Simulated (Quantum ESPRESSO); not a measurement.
The system is TlBr.

```
Tl Br
1.0
     3.98000    0.00000    0.00000
     0.00000    3.98000    0.00000
     0.00000    0.00000    3.98000
Tl Br
1 1
Direct
  0.00000 0.00000 0.00000
  0.50000 0.50000 0.50000
```

Base run:

```yaml
Program: Quantum ESPRESSO 7.5
Functional: AM05
Potentials_or_basis: PseudoDojo 0.4.1 SR PBE standard
Cutoff: 844 eV
Density_cutoff: 3374 eV
k_mesh: 6 × 6 × 6, shifted
Occupations: fermi-dirac, width 0.05 eV
Spin: no spin polarisation
```

Its results: pressure -0.2 GPa; electronic dielectric tensor (diagonal) 6.08.

Problem. After a change of settings the same cell gave: pressure -1.3 GPa; electronic dielectric tensor (diagonal) 6.24. Which change was it?
A. functional from AM05 to WC
B. functional from AM05 to PBE
C. functional from AM05 to BLYP
D. functional from AM05 to LDA; potentials or basis from PseudoDojo 0.4.1 SR PBE standard to PseudoDojo 0.4.1 SR LDA standard

Solution. A.

Caveats: the potentials were made for another functional, which shifts forces and pressure.

Run times: 6 timed runs behind this (inputs of 2 atoms) took 2.5 to 3 min of wall time each (median 2.6 min), on one thread of Intel Xeon at 2.5 GHz (Skylake/Cascade Lake). The hosts were shared with other jobs, which can slow a run.
